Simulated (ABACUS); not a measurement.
**TiClO in ABACUS: the effect of basis**

TiClO:

```
Ti Cl O
1.0
     3.38000    0.00000    0.00000
     0.00000    3.79000    0.00000
     0.00000    0.00000    8.03000
Ti Cl O
2 2 2
Direct
  0.50000 0.00000 0.87800
  0.00000 0.50000 0.12200
  0.00000 0.00000 0.68000
  0.50000 0.50000 0.32000
  0.00000 0.00000 0.06500
  0.50000 0.50000 0.93500
```

Alike in all runs:

| Property | Result |
| --- | --- |
| Program | ABACUS 3.10.1 |
| Task | single point |
| Functional | PBE |
| Potentials or basis | PseudoDojo NC SR 0.4.1 PBE standard |
| k mesh | 6 × 5 × 3 |
| Occupations | fermi-dirac, width 0.05 eV |
| Spin | no spin polarisation |

```tsv
basis	cutoff	pressure (GPa)	largest force (eV/Å)
DZP	1361 eV	2.8	1.75
TZDP	1361 eV	2.4	1.68
pw	1143 eV	?	?
```

Q: What does the run with basis pw give?

A: Pressure 2.0 GPa; largest force 1.65 eV/Å.

Caveats: the cell's inner coordinates are idealised or old, which leaves forces on the atoms; this functional lacks dispersion, which binds the layers, so the pressure and a relaxed spacing across them are unreliable; the atomic orbitals were generated for these runs and aren't a published set (some runs); the basis of atomic orbitals isn't converged, which shifts pressures, moduli and gaps (some runs); there are fewer bands than atomic start orbitals, so a level may be missed at k points of high symmetry (some runs).

Timing: 3 timed runs behind this (PBE single point; inputs of 6 atoms) took 14 to 44 s of wall time each, on 4 MPI ranks of Intel Xeon Platinum 8488C (Sapphire Rapids). Launch command: `OMP_NUM_THREADS=1 mpirun -np 4 abacus > log`. The hosts were shared with other jobs.
